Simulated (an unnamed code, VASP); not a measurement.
# CuO, level by level in two programs

```xyz
4
Lattice="1.9776 -2.1391 0.0000 1.9776 2.1391 0.0000 0.0000 0.0000 5.1213" Properties=species:S:1:pos:R:3 pbc="T T T"
Cu    0.9888   -1.0695    0.0000
Cu    0.9888    1.0695    2.5607
O     1.9776    0.0000    1.2803
O     1.9776    0.0000    3.8410
```

Change from the starting cell: volume scaled by 0.98.

Single points on this cell with VASP 6.6.1 and the unnamed code. Each row is one pair of runs. Alike in all rows: spin: off; k mesh: 9 × 9 × 5; smearing: fermi-dirac, width 0.05 eV; VASP's potentials, cutoff: VASP PAW PBE potentials, release 64 (Cu, O), 520 eV.

```csv
level,"unnamed code's potentials, cutoff","gap on the k mesh at the Fermi level (eV), VASP","gap on the k mesh at the Fermi level (eV), the unnamed code","pressure (GPa), VASP","pressure (GPa), the unnamed code","largest component of the traceless stress (GPa), VASP","largest component of the traceless stress (GPa), the unnamed code"
PBE,"unnamed-code PAW, 420 eV",none,?,5.5,?,0.89,?
PBE,"unnamed-code NC, 1252 eV",none,none,5.5,4.8,0.89,0.75
PBE,"PseudoDojo standard (PBE files), 1252 eV",none,none,5.5,4.6,0.89,0.74
```

Problem. Fill in what the unnamed code gave in row 1.

Solution. gap on the k mesh at the Fermi level (eV): none; pressure (GPa): 4.8; largest component of the traceless stress (GPa): 0.71.

A gap of «none» marks a metal or a gap that the smearing closes.

Caveats: the run has no spin polarisation (some rows); semilocal functionals often make such compounds metallic where correlation or magnetic order opens a gap, which also shifts bond lengths (some rows); the pressure holds a Pulay correction of +0.7 GPa for the finite cutoff (unnamed code).

Wall times: PBE single point in the unnamed code (3 runs), 3.8 to 9.7 s each on 2 threads. They ran on various AMD EPYC, Arm Neoverse and Intel Xeon processors. The times give a sense of scale, and aren't a controlled comparison. The hosts were shared, so the times are rough. The unnamed code was a development build.
